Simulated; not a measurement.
Crystal: BaAs2Ru2.

```
CELL_PARAMETERS angstrom
-2.08560 2.08560 6.21246
2.08560 -2.08560 6.21246
2.08560 2.08560 -6.21246
ATOMIC_POSITIONS crystal
Ba 0.00000 0.00000 0.00000
Ru 0.25000 0.75000 0.50000
Ru 0.75000 0.25000 0.50000
As 0.34863 0.34863 0.00000
As 0.65137 0.65137 0.00000
```

The cell is a database's computed one.

Base run:

| Item | Value |
| --- | --- |
| Program | unnamed code |
| Functional | PBE |
| Potentials or basis | built-in PAW |
| Cutoff | 420 eV (not typed: the program's choice for these potentials) |
| k mesh | 9 × 9 × 9 |
| Occupations | fermi-dirac, width 0.05 eV |
| Spin | no spin polarisation |

Its results: band gap on the k mesh none (metal or under the smearing width); pressure 1.6 GPa; largest force 0.396 eV/Å.

Question: The run is repeated on the same cell with these changes: functional from PBE to RPBE. What comes out?

Answer: Band gap on the k mesh none (metal or under the smearing width); pressure 4.0 GPa; largest force 0.519 eV/Å.

RPBE binds less tightly than PBE, so the same cell stands under more pressure.

Caveats: spin-orbit coupling is left out, which moves the levels of the heavy elements; the PAW data sets come from PBE, with cores solved anew for the run's functional, which leaves a small shift of forces and pressure (some runs).

Wall-clock times with 5 atoms in the input: RPBE band structure, 6.2 s on 2 threads of AMD EPYC 9R45 (Zen 5); PBE band structure, 14 s on 2 threads of Intel Xeon Platinum 8488C (Sapphire Rapids). This isn't a like-for-like benchmark. The hosts were shared, so the times are rough. The program was a development build.
